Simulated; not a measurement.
# SiO₂: the relaxed cell by functional

The starting cell is an entry of the Crystallography Open Database (2000):

```
Si O
1.0
     4.91580    0.00000    0.00000
    -2.45790    4.25721    0.00000
     0.00000    0.00000    5.40910
Si O
3 6
Cartesian
  2.6068 0.0000 1.8030
  -1.3034 2.2576 3.6061
  1.1545 1.9996 0.0000
  -0.2994 1.7633 4.7654
  1.0805 3.1163 1.1594
  -0.7811 3.6348 2.9624
  1.6768 0.6224 0.6437
  2.1585 2.4939 4.2497
  3.5384 1.1409 2.4467
```

Atoms and cell were relaxed at zero pressure with plane-wave PAW DFT (one set of PAW datasets, made under PBE, for all functionals; 420 eV, r2SCAN 500 eV; 6×6×6 Γ-centred mesh, fermi-dirac occupations of width 0.020 eV; no spin polarisation, no spin-orbit coupling, no dispersion correction), keeping the symmetry (P3_121, No. 152).

Problem. How do the functionals compare with each other and with the entry?

Solution. The relaxed conventional cells:

```json
{"functional": "LDA", "a (Å)": "4.866", "c (Å)": "5.365", "volume (Å³/atom)": "12.23", "formation energy (eV/atom)": "-3.118"}
{"functional": "PBEsol", "a (Å)": "4.948", "c (Å)": "5.441", "volume (Å³/atom)": "12.82", "formation energy (eV/atom)": "-2.850"}
{"functional": "PBE", "a (Å)": "5.021", "c (Å)": "5.509", "volume (Å³/atom)": "13.37", "formation energy (eV/atom)": "-2.776"}
{"functional": "r2SCAN", "a (Å)": "4.920", "c (Å)": "5.417", "volume (Å³/atom)": "12.62", "formation energy (eV/atom)": "-3.018"}
{"functional": "the entry", "a (Å)": "4.916", "c (Å)": "5.409", "volume (Å³/atom)": "12.58", "formation energy (eV/atom)": "–"}
```

LDA gives the smallest volume and PBE the largest, 9.3 % more, the usual order, since LDA overbinds and PBE's gradient terms loosen the lattice. Against the entry's volume: LDA -2.8 %, PBEsol +1.9 %, PBE +6.3 %, r2SCAN +0.3 %; r2SCAN comes nearest. The formation energies span 0.34 eV an atom, lowest under LDA.

Caveats: each relaxation keeps the start's symmetry, so a distorted cell may lie lower; computed cells are at 0 K with fixed nuclei, while the entry holds thermal expansion, often some tenths of a per cent in volume and more in soft crystals; formation energies are at zero smearing against the elements' usual phases under the same functional, gases as free molecules, uncorrected.

Time and hardware: 5 timed runs behind this (inputs of 9 atoms) took 8.8 to 22 s of wall time each (median 12 s), on 4 threads of AMD EPYC 9R45 (Zen 5). Launch command: `dft run input.yaml --threads 4 --pin off --max-ram 10240MiB --backend cpu --events-out ev --progress --plain --runs-dir out`. The hosts were shared with other jobs. The program was a development build.
